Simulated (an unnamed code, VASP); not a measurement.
**TiCo3 in VASP and in the unnamed code**

Contents of INCAR:

```
SYSTEM = TiCo3
  ALGO = Normal
  EDIFF = 1E-6
  ENCUT = 520
  GGA = PS
  ISIF = 2
  ISMEAR = -1
  ISPIN = 2
  KPAR = 2
  LASPH = .True.
  LCHARG = .False.
  LMAXMIX = 4
  LORBIT = 11
  LREAL = .False.
  LWAVE = .False.
  MAGMOM = 2 2 2 1
  NELM = 120
  PREC = Accurate
  SIGMA = 0.05
```

File KPOINTS:

```
k-points
0
Gamma
  8 8 8
  0 0 0
```

File POSCAR:

```
TiCo3                                   
1.0
    3.5230025806     -0.0000000000      0.0000000000
    0.0000000000      3.5230025806      0.0000000000
    0.0000000000     -0.0000000000      3.5230025806
  Co              Ti            
     3     1
Direct
     0.5000000000000000    0.5000000000000000    0.0000000000000000
     0.5000000000000000    0.0000000000000000    0.5000000000000000
     0.0000000000000000    0.5000000000000000    0.5000000000000000
     0.0000000000000000    0.0000000000000000    0.0000000000000000
```

File input.yaml:

```yaml
crystal:
  lattice:
    - [3.522737327, 0.0, 0.0]
    - [0.0, 3.522737327, 0.0]
    - [0.0, 0.0, 3.522737327]
  atoms:
    - { symbol: Co, position: [0.5, 0.5, 0.0], spin: 2.0 }
    - { symbol: Co, position: [0.5, 0.0, 0.5], spin: 2.0 }
    - { symbol: Co, position: [0.0, 0.5, 0.5], spin: 2.0 }
    - { symbol: Ti, position: [0.0, 0.0, 0.0], spin: 1.0 }
hamiltonian:
  xc: pbesol
  pseudopotentials: { kind: paw }
magnetization:
  spin_polarized: true
kpoints:
  mp_grid: { grid: [8, 8, 8] }
scf:
  occupations: { method: fermi_dirac, width: 0.05 }
output:
  forces: true
  stress: true
  eigenvalues: true
  write_density: true
  write_potential: true
  elf: true
  volumetric_format: npy
```

Alike in both runs: task single point; functional PBEsol; k mesh 8 × 8 × 8; occupations fermi-dirac, width 0.05 eV; collinear spin, ferromagnetic start.

```csv
,VASP,unnamed code
version,VASP 6.6.1,unnamed code
potentials or method,"VASP PAW PBE potentials, release 64 (Co, Ti_sv)",unnamed-code PAW
plane-wave cutoff (eV),520,420
valence electrons in the cell,39,63
```

The unnamed code gave:

- gap on the k mesh at the Fermi level (eV): none
- pressure (GPa): 1.0
- net moment per atom (μB): 0.15
- size of the moment on the site where the two differ most (μB): 0.24

Question: Estimate VASP's values.

Answer: gap on the k mesh at the Fermi level (eV): none; pressure (GPa): 0.3; net moment per atom (μB): 0.15; size of the moment on the site where the two differ most (μB): 0.23.

Site moments also hang on the region over which each program counts them. A gap of «none» marks a metal or a gap that the smearing closes. With one functional, cell and mesh, what is left measures potentials, basis and numerics. The two sets of potentials don't hold the same shells in valence.

Caveats: the PAW data sets were made with another functional, which shifts forces and pressure a little (VASP); the PAW data sets come from PBE, with cores solved anew for the run's functional, which leaves a small shift of forces and pressure (unnamed code); the starting moments weren't kept (unnamed code).

Run times:

|  | VASP | unnamed code |
| --- | --- | --- |
| wall time | not given | 12 s |
| run on | 2 cores (one MPI rank each) | 1 thread |
| processor | Intel Xeon 6975P-C (Granite Rapids) | Intel Xeon at 2.3 GHz |
| launch command | `mpirun -np 2 vasp_std > vasp.out` | `dft run input.yaml --threads 1 --pin off --max-ram 3584MiB --backend cpu --events-out ev --progress --plain --runs-dir out` |

Each time is that of a single run on a shared host, so it is rough. A run may also have computed things that aren't shown. The unnamed code was a development build. These times show the scale of the cost.
